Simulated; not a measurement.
ZnO with Br replacing O: what each run costs

ZnO with Br replacing O, cell charge +1. Cell: 48 atoms, space group P1, a = 6.499 Å, b = 9.748 Å, c = 10.411 Å, α = 90.00°, β = 90.00°, γ = 120.00°.

All runs are DFT with the program on 4 threads of Arm Neoverse V1 (aarch64; 8 cores open to the job, memory cap 8.0 GiB, no GPU), a shared host.

Q: Rank the runs by wall time, shortest first.
A. single point at relaxed positions, r2SCAN, 500 eV, 3×2×2 k-points, smearing 0.01 eV
B. relaxation of the ions, PBE, 420 eV, 3×2×2 k-points, smearing 0.01 eV
C. single point, PBE, 420 eV, 3×2×2 k-points, smearing 0.01 eV

A: C (74 s, 3.3 GiB), A (2.5 min, 4.8 GiB), B (5.1 min, 3.8 GiB).
